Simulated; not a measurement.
CrB2:

```xyz
3
Lattice="2.9700 0.0000 0.0000 -1.4850 2.5721 0.0000 0.0000 0.0000 3.0700" Properties=species:S:1:pos:R:3 pbc="T T T"
Cr    0.0000    0.0000    0.0000
B     1.4850    0.8574    1.5350
B     0.0000    1.7147    1.5350
```

Base run:

| Quantity | Value |
| --- | --- |
| Program | unnamed code |
| Functional | r2SCAN |
| Potentials or basis | all-electron LAPW, scalar-relativistic |
| Cutoff | 294 eV (chosen from the basis error) |
| Basis error allowed | 0.002 eV/atom |
| k mesh | 10 × 10 × 9 |
| Occupations | fermi-dirac, width 0.05 eV |
| Spin | collinear spin, ferromagnetic start |
| Starting moments | [3.0, 0.0, 0.0] μB |

Its results: pressure 1.4 GPa; net moment 2.03 μB per cell; site moments Cr +2.14; B -0.05 μB.

Question: The run is repeated on the same cell with these changes: functional from r2SCAN to LDA. What comes out?

Answer: Pressure -19.7 GPa; net moment 0.86 μB per cell; site moments Cr +0.84; B -0.00 μB.

Caveats: a cell with one magnetic atom can't hold antiferromagnetic order, which such compounds often take.

Wall-clock times with 3 atoms in the input: LDA band structure, 9.4 s; r2SCAN band structure, 12 s. They ran on 4 threads of AMD EPYC 7R43 (Zen 3). Each time covers all that its run computed. The hosts were shared, and the program was a development build.
